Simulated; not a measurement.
**EuO under changes of volume**

One of the cells (17.013 Å³/atom); the others are scaled copies at fixed shape and fractional positions:

```
CELL_PARAMETERS angstrom
0.00000 2.57195 2.57195
2.57195 0.00000 2.57195
2.57195 2.57195 0.00000
ATOMIC_POSITIONS crystal
Eu 0.00000 0.00000 0.00000
O 0.50000 0.50000 0.50000
```

```yaml
Program: an electronic-structure code
Functional: PBE
Potentials_or_basis: built-in PAW
Cutoff: "420 eV (not typed: the program's choice for these potentials)"
k_mesh: 9 × 9 × 9
Occupations: fermi-dirac, width 0.05 eV
Spin: collinear spin, ferromagnetic start
Starting_moments: "[7.0, 0.0] μB"
```

```csv
volume (Å³/atom),energy over the lowest point (meV/atom),pressure (GPa),moment (μB per cell)
15.992,0.81,1.4,6.95
16.333,0.00,-0.7,6.96
16.673,3.30,-2.5,6.97
17.013,?,?,?
17.354,20.65,-5.6,6.98
17.694,33.99,-6.9,6.99
18.034,49.89,-8.0,6.99
```

Problem. What does the run at 17.013 Å³/atom give?

Solution. Energy over the lowest point 10.27 meV/atom; pressure -4.1 GPa; moment 6.98 μB per cell.

Worked out: A Birch-Murnaghan fit of order 3 (a polynomial in V^(-2/3)) to the other rows has its minimum at 16.23 Å³/atom with B0 = V·E''(V) = 96 GPa and B' = 4.3. It gives 10.32 meV/atom at 17.013 Å³/atom, against the run's 10.27, and -dE/dV = -4.1 GPa, against -4.1. A straight line through the other rows of the moment, of slope 0.0199 μB per Å³/atom, gives 6.97 μB, against the run's 6.98.

Energies are extrapolated to zero smearing.

Caveats: a cell with one magnetic atom can't hold antiferromagnetic order, which such compounds often take; without U or exact exchange the f levels are misplaced, which can close gaps and shift moments and volumes.

Timing: 7 timed runs behind this (PBE single point; inputs of 2 atoms) took 2.1 to 2.8 s of wall time each (median 2.3 s), on 2 threads of Arm Neoverse V2. Launch command: `dft run input.yaml --threads 2 --pin off --max-ram 5120MiB --backend cpu --events-out ev --progress --plain --runs-dir out`. The hosts were shared with other jobs. The program was a development build.
